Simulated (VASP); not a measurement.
Crystal: HfTe2.

```
Hf Te
1.0
     3.99240    0.00000    0.00000
    -1.99620    3.45752    0.00000
     0.00000    0.00000    7.03236
Hf Te
1 2
Direct
  0.00000 0.00000 0.00000
  0.66667 0.33333 0.75270
  0.33333 0.66667 0.24730
```

The cell is a database's computed one.

| Quantity | Value |
| --- | --- |
| Program | VASP 6.6.1 |
| Task | single point |
| Functional | PBE |
| Potentials or basis | VASP PAW PBE potentials, release 64 (Hf_pv, Te) |
| Cutoff | 520 eV |
| k mesh | 8 × 8 × 4 |
| Occupations | fermi-dirac, width 0.05 eV |
| Spin | no spin polarisation |

On this cell: pressure 0.5 GPa; largest force 0.198 eV/Å; band gap on the k mesh none (metal or under the smearing width).

The same run follows on a disturbed copy (atoms moved at random, drawn with an rms of 0.05 Å):

```xyz
3
Lattice="3.9924 0.0000 0.0000 -1.9962 3.4575 0.0000 0.0000 0.0000 7.0324" Properties=species:S:1:pos:R:3 pbc="T T T"
Hf   -0.0085    0.0185    0.0195
Te    1.9908    1.1833    5.2423
Te   -0.0496    2.3228    1.7454
```

Question: What does the disturbed cell give?

Answer: The energy (extrapolated to zero smearing) moves by +3.1 meV/atom; pressure -0.4 GPa; largest force 0.482 eV/Å; band gap on the k mesh none (metal or under the smearing width).

Forces in eV/Å, atoms in the order of the input:
```
Hf  -0.083  0.019 -0.475
Te  -0.067 -0.033  0.292
Te   0.150  0.015  0.183
```

Stress tensor (GPa, compression positive):
```
-0.61 -0.24  0.60
-0.24 -0.52  0.13
 0.60  0.13 -0.09
```

Caveats: this functional lacks dispersion, which binds the layers, so the pressure and a relaxed spacing across them are unreliable (some runs).

Run times: of two timed runs behind this (PBE single point; inputs of 3 atoms), the shorter needed 63 s of wall time and the longer 3.4 min, on one MPI rank of Intel Xeon Platinum 8488C (Sapphire Rapids). Launch command: `mpirun -np 1 vasp_std > vasp.out`. The hosts were shared with other jobs.
